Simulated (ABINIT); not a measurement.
Runs of ABINIT 10.8.3 (patched build) on AlFe. It takes space group Pm-3m (No. 221, cubic). The conventional cell has a = 2.910 Å, b = 2.910 Å, c = 2.910 Å, α = 90.00°, β = 90.00°, γ = 90.00°. Fe (site symmetry m-3m) is surrounded by 8 Al at 2.52 Å. Al (site symmetry m-3m) is surrounded by 8 Fe at 2.52 Å. 

```csv
task,level,potentials or basis,k mesh,cutoff (eV),fine-grid cutoff,mesh quality,gap on the mesh (eV),moment (μB)
single point,LDA,JTH PAW LDA v2.0,4 × 4 × 4,544,1088.46 eV,coarse,none,(a)
band structure,BP86,JTH PAW PBE v2.0,9 × 9 × 9,707,1306.15 eV,not flagged,none,0.63
band structure,PW91,JTH PAW PBE v2.0,9 × 9 × 9,544,1088.46 eV,not flagged,none,0.65
band structure,HCTH407,JTH PAW PBE v2.0,9 × 9 × 9,544,1088.46 eV,not flagged,none,1.63
band structure,SOGGA,JTH PAW PBE v2.0,9 × 9 × 9,544,1088.46 eV,not flagged,none,0.69
single point,LDA,JTH PAW LDA v2.0,12 × 12 × 12,544,1088.46 eV,not flagged,none,0.73
single point,LDA,JTH PAW LDA v2.0,7 × 7 × 7,544,1088.46 eV,not flagged,none,0.73
band structure,rPW86PBE,JTH PAW PBE v2.0,9 × 9 × 9,544,1088.46 eV,not flagged,none,0.63
```

Alike in all rows: spin collinear, ferromagnetic start; cell as given; smearing fermi-dirac 0.05 eV.

Q: Estimate the missing entries.

A: (a) 0.19.

Caveats: some runs use coarse meshes.

A gap of «none» marks a metal or a gap under the smearing width.

Runs at the PBE level aren't shown here.

Wall time of the runs with 2 atoms in the input: LDA single point (3 runs), 10 to 64 s each; rPW86PBE band structure, 62 s; PW91 band structure, 65 s; SOGGA band structure, 69 s; HCTH407 band structure, 78 s; BP86 band structure, 92 s. They ran on one thread of Arm Neoverse V1 or Intel Xeon at 2.7 GHz. Launch command: `abinit run.abi > log 2>&1`. Each time covers all that its run computed. The hosts were shared with other jobs.
